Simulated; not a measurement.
CaCl2 (P4_2/mnm) from a database of computed structures, relaxed with r2SCAN. It is tetragonal, P4_2/mnm (No. 136); conventional cell a = 6.405 Å, c = 4.164 Å, 28.48 Å³ an atom. Ca has 6 Cl at 2.74 Å; Cl has 3 Ca at 2.74 Å.

```yaml
crystal:
  lattice:
    - [6.40524, 0.00000, 0.00000]
    - [0.00000, 6.40524, 0.00000]
    - [0.00000, 0.00000, 4.16439]
  atoms:
    - { symbol: Ca, position: [0.50000, 0.50000, 0.50000] }
    - { symbol: Ca, position: [0.00000, 0.00000, 0.00000] }
    - { symbol: Cl, position: [0.69708, 0.69708, 0.00000] }
    - { symbol: Cl, position: [0.80292, 0.19708, 0.50000] }
    - { symbol: Cl, position: [0.30292, 0.30292, 0.00000] }
    - { symbol: Cl, position: [0.19708, 0.80292, 0.50000] }
```

3 runs of the program on this cell differ in the functional (and in the settings that go with it). Levels are in eV from each run's valence top; v1 is the last filled band, c1 the first empty one.

Run A, mean stress 0.0 GPa (compression positive):
```tsv
point	v4	v3	v2	v1	c1	c2
Γ	-0.51	-0.27	-0.27	0.00	5.92	6.16
X	-0.84	-0.84	-0.32	-0.32	6.35	6.35
M	-0.68	-0.68	-0.65	-0.65	6.22	6.22
Z	-0.85	-0.85	-0.67	-0.67	6.95	6.95
R	-0.69	-0.69	-0.52	-0.52	6.26	6.26
A	-0.52	-0.52	-0.37	-0.37	6.80	6.80
```

Run B, mean stress -2.7 GPa (compression positive):
```tsv
point	v4	v3	v2	v1	c1	c2
Γ	-0.50	-0.26	-0.26	0.00	5.04	5.11
X	-0.84	-0.84	-0.33	-0.33	5.47	5.47
M	-0.70	-0.70	-0.66	-0.66	5.36	5.36
Z	-0.88	-0.88	-0.68	-0.68	6.08	6.08
R	-0.71	-0.71	-0.52	-0.52	5.39	5.39
A	-0.52	-0.52	-0.37	-0.37	5.92	5.92
```

Run C, mean stress +0.8 GPa (compression positive):
```tsv
point	v4	v3	v2	v1	c1	c2
Γ	-0.50	-0.26	-0.26	0.00	5.33	5.53
X	-0.82	-0.82	-0.32	-0.32	5.75	5.75
M	-0.67	-0.67	-0.63	-0.63	5.61	5.61
Z	-0.83	-0.83	-0.66	-0.66	6.32	6.32
R	-0.68	-0.68	-0.50	-0.50	5.66	5.66
A	-0.50	-0.50	-0.36	-0.36	6.17	6.17
```

Task: Match the runs to LDA, PBE, r2SCAN.

Result: A is r2SCAN, B is LDA, C is PBE. In order of the gap: LDA 5.04, PBE 5.33, r2SCAN 5.92 eV. The stress vanishes for r2SCAN, which relaxed the cell.

Calculated for a static, non-magnetic cell.

Wall times with 6 atoms in the input: LDA single point, 4.9 s; r2SCAN single point, 8.2 s; PBE band structure, 10 s; PBE relaxation, 13 s; r2SCAN relaxation, 28 s. They ran on 2 threads of AMD EPYC 7R13 (Zen 3). Launch command: `dft run input.yaml --threads 2 --pin off --max-ram 29491MiB --backend cpu --events-out ev --progress --plain --runs-dir out`. This isn't a like-for-like benchmark. The hosts were shared with other jobs. The program was a development build.
